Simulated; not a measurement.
# PbBrF: the cost of one run

All numbers below are computed with an electronic-structure code (DFT, PBE, no spin polarisation, plane waves, PAW).

### 1 The cell

The structure is tetragonal, space group P4/nmm (No. 129). The conventional cell has a = 4.218 Å, b = 4.218 Å, c = 7.660 Å, α = 90.00°, β = 90.00°, γ = 90.00°. Around Pb (site symmetry 4mm) lie 4 F at 2.58 Å and 5 Br at 3.21 to 3.49 Å. Around F (site symmetry -4m2) lie 4 Pb at 2.58 Å. Br (site symmetry 4mm) is surrounded by 5 Pb at 3.21 to 3.49 Å.

The coordinates stand in the input below.

The first density is read from a saved solution for the starting cell.

### 2 The relaxation

Contents of input.yaml:

```yaml
crystal:
  lattice:
    - [4.218432, 0.0, 0.0]
    - [0.0, 4.218432, 0.0]
    - [0.0, 0.0, 7.659784]
  atoms:
    - { symbol: Pb, position: [0.0, 0.5, 0.195] }
    - { symbol: Pb, position: [0.5, 0.0, 0.805] }
    - { symbol: F, position: [0.0, 0.0, 0.0] }
    - { symbol: F, position: [0.5, 0.5, 0.0] }
    - { symbol: Br, position: [0.0, 0.5, 0.65] }
    - { symbol: Br, position: [0.5, 0.0, 0.35] }
  symmetry: { tolerance: 0.0003 }
kpoints:
  mp_grid: { grid: [6, 6, 4], shift: [0, 0, 0] }
magnetization:
  spin_polarized: false
scf:
  occupations: { method: gaussian, width: 0.0204 }
  lower_state_search: "off"
hamiltonian:
  pseudopotentials: { kind: paw }
  xc: pbe
basis:
  ecutwfc: 420
  fft_grid_basis: typed
relax:
  max_steps: 80
  cell: { p_target: 20.0 }
  f_tol: 0.03
output:
  forces: true
  stress: true
  eigenvalues: true
  bader: true
  populations: true
  elf: true
  write_potential: true
  volumetric_format: npy
  dos:
    e_range: [-12, 8]
    de: 0.05
    projected: { site_lists: { Br: [Br], F: [F], Pb: [Pb] } }
  write_density: true
checkpoint:
  read: saved_state
```

Launch:

```bash
$ dft run input.yaml --threads 2 --pin off --max-ram 2560MiB --backend cpu --events-out ev --progress --plain --runs-dir out
```

Q: Estimate wall time and peak memory on 2 threads of Arm Neoverse V2, shared host.

About 48 s, with a peak of 0.49 GiB.
